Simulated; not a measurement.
# Two inputs for SrH4O3

This input was run with an electronic-structure code:

```yaml
crystal:
  lattice:
    - [3.694739, 0.0, 0.0]
    - [0.0, 6.843511, 0.0]
    - [-0.019495, 0.0, 6.209718]
  atoms:
    - { symbol: Sr, position: [0.992538, 0.754249, 0.377973] }
    - { symbol: Sr, position: [0.007462, 0.254249, 0.622027] }
    - { symbol: H, position: [0.785741, 0.820586, 0.881341] }
    - { symbol: H, position: [0.205175, 0.832567, 0.887123] }
    - { symbol: H, position: [0.214259, 0.320586, 0.118659] }
    - { symbol: H, position: [0.794825, 0.332567, 0.112877] }
    - { symbol: H, position: [0.448858, 0.60352, 0.053304] }
    - { symbol: H, position: [0.551142, 0.10352, 0.946696] }
    - { symbol: H, position: [0.50219, 0.592599, 0.70922] }
    - { symbol: H, position: [0.49781, 0.092599, 0.29078] }
    - { symbol: O, position: [0.992587, 0.874592, 0.793213] }
    - { symbol: O, position: [0.007413, 0.374592, 0.206787] }
    - { symbol: O, position: [0.486774, 0.743557, 0.069057] }
    - { symbol: O, position: [0.513226, 0.243557, 0.930943] }
    - { symbol: O, position: [0.49872, 0.537932, 0.56375] }
    - { symbol: O, position: [0.50128, 0.037932, 0.43625] }
kpoints:
  mp_grid: { grid: [7, 4, 4] }
scf:
  occupations: { method: fermi_dirac, width: 0.02 }
hamiltonian:
  xc: pbe
  pseudopotentials: { kind: paw }
output:
  forces: true
  stress: true
  populations: true
  efg:
    quadrupole_moments_barn: { Sr: 0.305, H: 0.00285783, O: -0.02558 }
    contact_densities: true
basis:
  ecutrho_ratio: 6
```

It converged. Of its output the block on the nuclei alone is shown, without the SCF iterations, energies, forces and stress (one atom of each set):

```
--- PAW observables at the nuclei: V_zz in 10²¹ V/m², potentials from the cell's mean, atoms counted from 1 ---
  atom   1  Sr V_zz =    -3.973917   η = 0.6869   by run symmetry: allowed   C_q = -29.3071 MHz
            electrostatic potential = -5505.891981 V   contact ρ = 401063.248014 e/Å³
  atom   3  H  V_zz =    +2.548534   η = 0.1143   by run symmetry: allowed   C_q = +0.1761 MHz
            electrostatic potential = -37.016434 V   contact ρ = 2.744121 e/Å³
  atom   4  H  V_zz =    +2.363389   η = 0.1297   by run symmetry: allowed   C_q = +0.1633 MHz
            electrostatic potential = -37.040165 V   contact ρ = 2.700869 e/Å³
  atom   7  H  V_zz =    +4.282974   η = 0.0211   by run symmetry: allowed   C_q = +0.2960 MHz
            electrostatic potential = -37.592002 V   contact ρ = 3.099984 e/Å³
  atom   9  H  V_zz =    +4.178156   η = 0.0056   by run symmetry: allowed   C_q = +0.2887 MHz
            electrostatic potential = -37.847597 V   contact ρ = 3.089594 e/Å³
  atom  11  O  V_zz =   -11.067461   η = 0.7802   by run symmetry: allowed   C_q = +6.8455 MHz
            electrostatic potential = -618.858571 V   contact ρ = 2155.119394 e/Å³
  atom  13  O  V_zz =   +12.566372   η = 0.1462   by run symmetry: allowed   C_q = -7.7726 MHz
            electrostatic potential = -619.701675 V   contact ρ = 2156.384050 e/Å³
  atom  15  O  V_zz =   +12.845338   η = 0.0858   by run symmetry: allowed   C_q = -7.9451 MHz
            electrostatic potential = -619.942201 V   contact ρ = 2156.247488 e/Å³
```

**Question.** Can these gradients be trusted, and how do they compare with a run on standard settings?

**Answer.** They agree with the standard run. Against the standard input the change is `basis.ecutrho_ratio`: not typed → 6. A site carries the number of its first atom; V_zz in 10²¹ V/m².

```json
{"site": "Sr", "atom": "1", "V_zz standard": "-3.97", "η standard": "0.69", "V_zz here": "-3.97", "η here": "0.69"}
{"site": "H3", "atom": "3", "V_zz standard": "2.54", "η standard": "0.11", "V_zz here": "2.55", "η here": "0.11"}
{"site": "H4", "atom": "4", "V_zz standard": "2.35", "η standard": "0.13", "V_zz here": "2.36", "η here": "0.13"}
{"site": "H7", "atom": "7", "V_zz standard": "4.29", "η standard": "0.02", "V_zz here": "4.28", "η here": "0.02"}
{"site": "H9", "atom": "9", "V_zz standard": "4.18", "η standard": "0.01", "V_zz here": "4.18", "η here": "0.01"}
{"site": "O11", "atom": "11", "V_zz standard": "-11.06", "η standard": "0.78", "V_zz here": "-11.07", "η here": "0.78"}
{"site": "O13", "atom": "13", "V_zz standard": "12.56", "η standard": "0.15", "V_zz here": "12.57", "η here": "0.15"}
{"site": "O15", "atom": "15", "V_zz standard": "12.84", "η standard": "0.09", "V_zz here": "12.85", "η here": "0.09"}
```

No V_zz moves by more than 0.01. SCF iterations: 8 and 8.

On the reference run: Without spin–orbit coupling (the program notes it for Sr) the gradients can shift by some per cent, and by up to a factor of two, as the program warns. The lattice is static: at room temperature water may turn and average the couplings of its hydrogen.

Run times: two timed runs behind this (inputs of 16 atoms) needed 45 s of wall time each, on one thread of Arm Neoverse V2. Launch command: `dft run input.yaml --threads 1 --pin off --max-ram 2560MiB --backend cpu --events-out ev --progress --plain --runs-dir out`. The hosts were shared, and the program was a development build.
